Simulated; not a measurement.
## Random displacements in Ta$_{2}$O$_{5}$

The calculation used DFT r2SCAN, scalar-relativistic, plane waves, PAW. Cutoff 500 eV, Γ-centred 6×6×4 k-points, Gaussian smearing of 0.05 eV. Spin–orbit coupling is left out, which matters for the heavy elements here. No spin polarisation. Energies are free energies at this smearing, counted from the undisturbed cell; pressure is positive in compression.

The starting cell (relaxed at this level; it needn't be the usual structure):

```
CELL_PARAMETERS angstrom
3.83777 0.00000 -0.03034
0.00000 3.85791 0.00000
-1.86878 0.00000 6.53215
ATOMIC_POSITIONS crystal
Ta 0.64567 0.00000 0.79142
Ta 0.35433 0.00000 0.20858
O 0.64929 0.50000 0.79890
O 0.35071 0.50000 0.20110
O 0.18506 0.00000 0.87023
O 0.81494 0.00000 0.12977
O 0.50000 0.00000 0.50000
```

After a displacement of all atoms with no net shift and a strain of the cell, the run gives ΔE = 195.9 meV/atom; stress (xx, yy, zz, yz, xz, xy; compression positive) (-9.88, 34.68, -20.18, -5.18, -0.97, -1.21) GPa; gap on the mesh 3.16 eV.

| atom | Fx (eV/Å) | Fy | Fz |
| --- | --- | --- | --- |
| Ta1 | -0.382 | -4.748 | -1.976 |
| Ta2 | 0.040 | -0.550 | 1.169 |
| O3 | 0.180 | 3.924 | 0.685 |
| O4 | 0.062 | 0.546 | -0.277 |
| O5 | 0.538 | 0.079 | -0.024 |
| O6 | 0.273 | -0.153 | -0.872 |
| O7 | -0.710 | 0.902 | 1.295 |

Problem. Which displacements (Å, in the unstrained cell) and strain were applied?

Solution.
```csv
atom,ux,uy,uz
Ta1,-0.04,0.16,-0.05
Ta2,-0.10,0.02,-0.06
O3,0.06,-0.02,0.01
O4,0.07,-0.03,0.09
O5,-0.03,0.00,0.01
O6,-0.04,0.01,0.04
O7,0.08,-0.13,-0.04
```
Strain (Voigt, engineering shear): (0.0222, -0.0405, 0.0407, 0.0954, 0.0163, 0.0321).

Cost: 1 run of about 0.46 core-minutes, on Intel Xeon 6975P-C (Granite Rapids) (shared hosts).